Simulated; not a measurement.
Clean, relaxed (100) surface of SnAu, space group P6_3/mmc (No. 194) (top face towards +c; atoms held fixed, by place in the list: 1, 2, 3, 4, 5):

```xyz
12
Lattice="4.4142 0.0000 0.0000 0.0000 5.6698 0.0000 0.0000 0.0000 27.1942" Properties=species:S:1:pos:R:3 pbc="T T T"
Sn    0.0000    1.4175    8.5000
Au    2.2071    0.0000    9.7743
Au    2.2071    2.8349    9.7743
Sn    0.0000    4.2524   11.0485
Sn    2.2071    1.4175   12.3228
Au    0.0000    0.0094   13.6022
Au    0.0000    2.8255   13.6022
Sn    2.2071    4.2524   14.7997
Sn    0.0000    1.4175   16.2055
Au    2.2071    0.0107   17.3545
Au    2.2071    2.8242   17.3545
Sn    0.0000    4.2524   18.4765
```

These are results of DFT PBE, scalar-relativistic, plane waves, PAW, not measurements. Settings: cutoff 420 eV, Γ-centred mesh 7×5×1 on the computed 12-atom cell, Gaussian smearing of 0.10 eV; no spin polarisation. A dipole correction removes the field between periodic images along c.

With the adsorbate the run is spin-polarised, so any moments that the slab's own atoms take up count into E_ads.

W (atom) is adsorbed on the top face, one adsorbate per 25.0 Å², and relaxed from 2 starting sites (fractions of a and b). The adsorption energy is E(slab + adsorbate) − E(slab) − E(free adsorbate, spin-polarised where open-shell). Heights count from the highest slab atom after relaxation. Δφ is the top face's. Δp counts per cell along +c. Bonded neighbours lie within 1.25 times the sum of covalent radii (1.35 for H) and, on that scale, within 12 % of the closest. With the adsorbate the cell is lengthened along c to keep the vacuum.

```tsv
start	ends at	E_ads (eV)	height (Å)	shortest contact	Δφ (eV)	Δp (e·Å)
top (Sn) at (0.00, 0.75)	(0.00, 0.75), 1 bonded neighbour (Sn)	-1.57	2.71	W–Sn 2.71 Å	-0.69	+0.082
bridge (Sn-Sn) at (0.00, 0.25)	(0.00, 0.25), 7 bonded neighbours (Au and Sn), largest slab move 0.6 Å	-5.29	-0.54	W–Sn 2.61 Å	+0.02	-0.007
```

Among the sites tried, the lowest end comes from the bridge (Sn-Sn) at (0.00, 0.25) start; other sites may lie lower.

Each end is the local minimum or symmetric point that its start leads to.

For at least one of the starts the bottom face's work function also shifts by over 0.1 eV: the slab is too thin to screen the adsorbate, so the work functions aren't converged with thickness.

The ends differ in their magnetic moment (4.6, 0.7 μB a cell), so part of the order can come from the spin state that each run reached.

Cost: 3 runs of about 33 core-minutes in all, on AMD EPYC 9R45 (Zen 5) (shared hosts).